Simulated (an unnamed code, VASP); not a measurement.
Fe2Si: VASP beside the unnamed code

File INCAR:

```
SYSTEM = Fe2Si
PREC = Accurate
ENCUT = 520
EDIFF = 1E-7
ISMEAR = -1
SIGMA = 0.05
LREAL = .FALSE.
LASPH = .TRUE.
NELM = 120
ALGO = Normal
ISIF = 2
LWAVE = .FALSE.
LCHARG = .FALSE.
ISPIN = 2
MAGMOM = 3 3 3 3 0 0
LORBIT = 11
LMAXMIX = 4
GGA = PE
NBANDS = 33
```

The input KPOINTS:

```
regular mesh
0
G
  8 8 6
  0 0 0
```

The input POSCAR:

```
Fe2Si
1.0
    3.8737643592      0.0000000000      0.0000000000
   -1.9368821796      3.3547783433      0.0000000000
    0.0000000000      0.0000000000      4.7851102730
Fe Si
4 2
Direct
    0.0000000000      0.0000000000      0.0000000000
    0.0000000000      0.0000000000      0.5000000000
    0.6666666667      0.3333333333      0.3209279000
    0.3333333333      0.6666666667      0.6790721000
    0.3333333333      0.6666666667      0.1811830400
    0.6666666667      0.3333333333      0.8188169600
```

The input input.yaml:

```yaml
crystal:
  lattice:
    - [3.8737643592, 0.0, 0.0]
    - [-1.9368821796, 3.3547783433, 0.0]
    - [0.0, 0.0, 4.785110273]
  atoms:
    - { symbol: Fe, position: [0.0, 0.0, 0.0], spin: 3.0 }
    - { symbol: Fe, position: [0.0, 0.0, 0.5], spin: 3.0 }
    - { symbol: Fe, position: [0.6666666667, 0.3333333333, 0.3209279], spin: 3.0 }
    - { symbol: Fe, position: [0.3333333333, 0.6666666667, 0.6790721], spin: 3.0 }
    - { symbol: Si, position: [0.3333333333, 0.6666666667, 0.18118304] }
    - { symbol: Si, position: [0.6666666667, 0.3333333333, 0.81881696] }
hamiltonian:
  xc: pbe
  pseudopotentials: { kind: paw }
magnetization:
  spin_polarized: true
kpoints:
  mp_grid: { grid: [8, 8, 6] }
scf:
  occupations: { method: fermi_dirac, width: 0.05 }
output:
  forces: true
  stress: true
  eigenvalues: true
```

Change from the starting cell: volume scaled by 0.98.

Alike in both runs: task single point; functional PBE; k mesh 8 × 8 × 6; occupations fermi-dirac, width 0.05 eV; collinear spin, ferromagnetic start.

```csv
,VASP,unnamed code
version,VASP 6.6.1,unnamed code
potentials or method,"VASP PAW PBE potentials, release 64 (Fe, Si)",unnamed-code PAW
plane-wave cutoff (eV),520,420
valence electrons in the cell,40,72
```

The unnamed code gave:

| Property | Result |
| --- | --- |
| gap on the k mesh at the Fermi level (eV) | none |
| pressure (GPa) | 9.7 |
| largest component of the traceless stress (GPa) | 1.05 |
| rms of the force components (eV/Å) | 0.040 |
| net moment per atom (μB) | 0.67 |
| size of the moment on the site where the two differ most (μB) | 0.18 |

Which values does VASP return?

gap on the k mesh at the Fermi level (eV): none; pressure (GPa): 9.8; largest component of the traceless stress (GPa): 1.02; rms of the force components (eV/Å): 0.045; net moment per atom (μB): 0.67; size of the moment on the site where the two differ most (μB): 0.15.

Site moments also hang on the region over which each program counts them. Atom by atom the forces differ by 0.007 eV/Å (rms over components). A gap of «none» marks a metal or a gap that the smearing closes. The two sets of potentials don't hold the same shells in valence.

Cost of the runs:

|  | VASP | unnamed code |
| --- | --- | --- |
| wall time | not given | 18 s |
| run on | 1 core | 2 threads |
| processor | Intel Xeon Platinum 8488C (Sapphire Rapids) | Arm Neoverse V1 |
| launch command | `mpirun -np 1 vasp_std > vasp.out` | `dft run input.yaml --threads 2 --pin off --max-ram 5120MiB --backend cpu --events-out ev --progress --plain --runs-dir out` |

Each time is that of a single run on a shared host, so it is rough. A run may also have computed things that aren't shown. The unnamed code was a development build. These times show the scale of the cost.
